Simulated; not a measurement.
GaP: a vibration from a frozen displacement

Theory: DFT r2SCAN, scalar-relativistic, plane waves, PAW. The runs took a 500 eV cutoff, a Γ-centred 6×6×6 mesh and Gaussian smearing (0.05 eV). No spin polarisation. Energies are free energies at this smearing, counted from the undisturbed cell; pressure is positive in compression.

Zero of the scan (as given, not relaxed at this level; it stands at 0.0 GPa):

```
Ga P
1.0
     5.45050    0.00000    0.00000
     0.00000   -5.45050    0.00000
     0.00000    0.00000   -5.45050
Ga P
4 4
Direct
  0.00000 0.50000 0.50000
  0.50000 0.00000 0.50000
  0.50000 0.50000 0.00000
  0.00000 0.00000 0.00000
  0.75000 0.75000 0.75000
  0.25000 0.25000 0.75000
  0.25000 0.75000 0.25000
  0.75000 0.25000 0.25000
```

Atom 1 (Ga) is moved by x along the Cartesian unit vector (0.707, -0.707, 0.000); the cell and all other atoms stay fixed. The cell's volume is 161.92 Å³; the moved atoms weigh 69.723 u together and the others 333.064 u. Some rows repeat others by symmetry and weren't run.

| x (Å) | ΔE (meV/cell) | total force on the moved atoms along the move (eV/Å) | pressure (GPa) |
| --- | --- | --- | --- |
| -0.2000 | 223.45 | 2.2718 | 0.4631 |
| -0.1800 | 180.42 | 2.0319 | 0.3826 |
| -0.1600 | 142.15 | 1.7961 | 0.3108 |
| -0.1400 | 108.56 | 1.5637 | 0.2478 |
| -0.1200 | 79.58 | 1.3345 | 0.1933 |
| -0.1000 | 55.16 | 1.1079 | 0.1473 |
| -0.0800 | 35.25 | 0.8836 | 0.1098 |
| -0.0600 | 19.80 | 0.6611 | 0.0807 |
| -0.0400 | 8.79 | 0.4400 | 0.0599 |
| 0.0000 | 0.00 | 0.0000 | 0.0433 |
| 0.0400 | 8.79 | -0.4400 | 0.0599 |
| 0.0600 | 19.80 | -0.6611 | 0.0807 |
| 0.0800 | 35.25 | -0.8836 | 0.1098 |
| 0.1000 | 55.16 | -1.1079 | 0.1473 |
| 0.1200 | 79.58 | -1.3345 | 0.1933 |
| 0.1400 | 108.56 | -1.5637 | 0.2478 |
| 0.1600 | 142.15 | -1.7961 | 0.3108 |
| 0.1800 | 180.42 | -2.0319 | 0.3826 |
| 0.2000 | 223.45 | -2.2718 | 0.4631 |

What frequency belongs to this motion?

The force constant is k = −dF/dx = 10.999 eV/Å², from the parabola through x = -0.0400, 0 and 0.0400. In every cell the moved atoms swing against the rest, so the mass is μ = m₁m₂/(m₁ + m₂) = 57.654 u, and ν̃ = 521.5 cm⁻¹ × √(|k|/μ) = 228 cm⁻¹. The pattern needn't be a normal mode: ν̃² is then a weighted mean of the squared nonzero frequencies at the zone centre of this cell, taken without macroscopic field, so it lies between the lowest and the highest of them.

How far does the harmonic law reach?

At x = -0.200 Å, kx²/2 = 219.98 meV against the computed 223.45 meV (+1.6 %): the well is still close to harmonic there.

The pressure changes with x². What does that say about the frequency under compression?

With E = k(V)x²/2, k ∝ V^(−2γ) and x scaling with the cell as V^(1/3), P − P0 = −∂E/∂V = (2γ − 2/3) ΔE/V. At x = 0.0600 Å, V(P − P0) = 161.92 × 0.03736 / 160.2 eV = 37.76 meV and ΔE = 19.80 meV, so γ = 1/3 + V(P − P0)/(2ΔE) = 1.29. This is the Grüneisen parameter of the motion under uniform scaling of the cell: shrinking the cell evenly by 1 % in volume raises the frequency by about 1.29 %.

Time and hardware: 10 of the runs behind this (r2SCAN single point; inputs of 8 atoms) took 16 to 38 s of wall time each (median 29 s), on 2 threads of Arm Neoverse V2 or virtual AMD Turin (Zen 5). Launch command: `dft run input.yaml --threads 2 --pin off --max-ram 5120MiB --backend cpu --events-out ev --progress --plain --runs-dir out`. The hosts were shared, and the program was a development build.
